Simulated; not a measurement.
**Al₂O₃: moving O off its site**

Al₂O₃, P-3m1, a = 2.996 Å, c = 7.449 Å. This isn't the usual stable structure of the compound. The program: PBE+D3(BJ), PAW, 420 eV, Γ-centred 12×12×4 mesh on 5 atoms, Gaussian smearing 0.05 eV; no spin polarisation.

```yaml
crystal:
  lattice:
    - [2.99632, 0.00000, 0.00000]
    - [-1.49816, 2.59489, 0.00000]
    - [0.00000, 0.00000, 7.44895]
  atoms:
    - { symbol: Al, position: [0.00000, 0.00000, 0.27529] }
    - { symbol: Al, position: [0.00000, 0.00000, 0.72471] }
    - { symbol: O, position: [0.33333, 0.66667, 0.19534] }
    - { symbol: O, position: [0.66667, 0.33333, 0.80466] }
    - { symbol: O, position: [0.00000, 0.00000, 0.50000] }
```

Atom 3 (O) moves by x along the unit vector (0.000, -0.946, 0.326), with its periodic images; all else is held. y is the free energy of the cell over the start, F the force along the path summed over the moved atoms.

```
  x (Å) y (meV) F (eV/Å)
-0.2000        ?         ?
-0.1333     96.8      1.28
-0.0667     27.2      0.77
 0.0000      0.0      0.00
 0.0333      8.1     -0.50
 0.0667     34.6     -1.10
 0.1000     82.8     -1.81
 0.1333    156.7     -2.65
 0.1667    261.2     -3.64
 0.2000    401.0     -4.80
```

Fit y = c2 x² + c3 x³ + c4 x⁴ to the energies of the other rows, give the force constant, and predict energy and force of the missing row.

Least squares on the rows shown. y = 6846.0 x² + 12640 x³ + 16233 x⁴. The force constant is 2 c2 = 13.7 eV/Å² (for all images moving together, not for a lone atom). The force −dy/dx at the missing row is 1.74 eV/Å (computed 1.60). At x = -0.2000 the fit asked for gives 198.7 meV. The run gave 194.0 meV, so the fit is 4.7 meV too high, 1.2 % of the span of the series, against an rms of 0.09 meV on the fitted rows. The row lies outside the fitted range. With a term in x⁵ added, a fit to the same known rows predicts 194.4 meV, so most of the miss is curvature that the known rows already hold.

Cost: 10 runs of about 2.2 core-minutes in all, on Arm Neoverse V2 (shared hosts).